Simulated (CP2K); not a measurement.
Runs of CP2K 2026.2 on GaCuSe2. Symmetry: I-42d, No. 122, tetragonal system. The conventional cell has a = 5.619 Å, b = 5.619 Å, c = 11.026 Å, α = 90.00°, β = 90.00°, γ = 90.00°. Around Se (site symmetry 2) lie 2 Ga at 2.42 Å and 2 Cu at 2.42 Å. Ga (site symmetry -4) is surrounded by 4 Se at 2.42 Å. Cu (site symmetry -4) has 4 Se at 2.42 Å as nearest neighbours. 

| level | potentials or basis | smearing | NGRIDS | points a segment of the path (NPOINTS) | bands added on the path | CUTOFF of the grids | gap on the mesh (eV) | pressure (GPa) | largest force (eV/Å) |
| --- | --- | --- | --- | --- | --- | --- | --- | --- | --- |
| PBE | POTENTIAL_UZH Se GTH-PBE-q6, Ga GTH-PBE-q13, Cu GTH-PBE-q11; TZVP-MOLOPT-PBE-GTH basis | fermi-dirac 0.05 eV | 5 | 10 | 2 | 450 Ry | 0.15 | 3.9 | - |
| LDA | GTH_POTENTIALS Se GTH-PADE-q6, Ga GTH-PADE-q13, Cu GTH-PADE-q11; TZVP-MOLOPT-PBE-GTH basis | fermi-dirac 0.0259 eV | 4 | 10 | 2 | 450 Ry | (a) | -2.4 | (b) |
| PBEsol | POTENTIAL_UZH Se GTH-PBE-q6, Ga GTH-PBE-q13, Cu GTH-PBE-q11; TZVP-MOLOPT-PBE-GTH basis | fermi-dirac 0.1 eV | 5 | 6 | 4 | 450 Ry | none | 0.9 | 0.54 |
| r2SCAN | POTENTIAL_UZH Se GTH-SCAN-q6, Ga GTH-SCAN-q13, Cu GTH-SCAN-q11; TZVP-MOLOPT-SCAN-GTH basis | fermi-dirac 0.05 eV | 5 | 8 | 4 | 675 Ry | 0.36 | -0.2 | 0.33 |

Alike in all rows: task band structure; no spin polarisation; cell as given; k mesh 7 × 7 × 7.

Estimate the missing entries.

(a) 0.07; (b) 0.43.

Caveats: the basis of atomic orbitals isn't converged, which shifts pressures, moduli and gaps; the forces don't sum to zero, a sign of grid noise (some runs); the potentials were made for another functional, which shifts forces and pressure (some runs); the run has no spin polarisation (some runs).

A k mesh can miss the band edges, and the runs leave out spin-orbit coupling on Ga, Se.

A gap of «none» marks a metal or a gap under the smearing width.

Wall time of the runs with 8 atoms in the input: LDA band structure, 84 s; PBEsol band structure, 87 s; PBE band structure, 91 s; r2SCAN band structure, 2.8 min. They ran on 3 MPI ranks of Arm Neoverse V1. Launch command: `OMP_NUM_THREADS=1 mpirun -n 3 cp2k.psmp -i gacuse2_bands.inp -o gacuse2_bands.out`. This isn't a like-for-like benchmark. The hosts were shared with other jobs, which can slow a run.
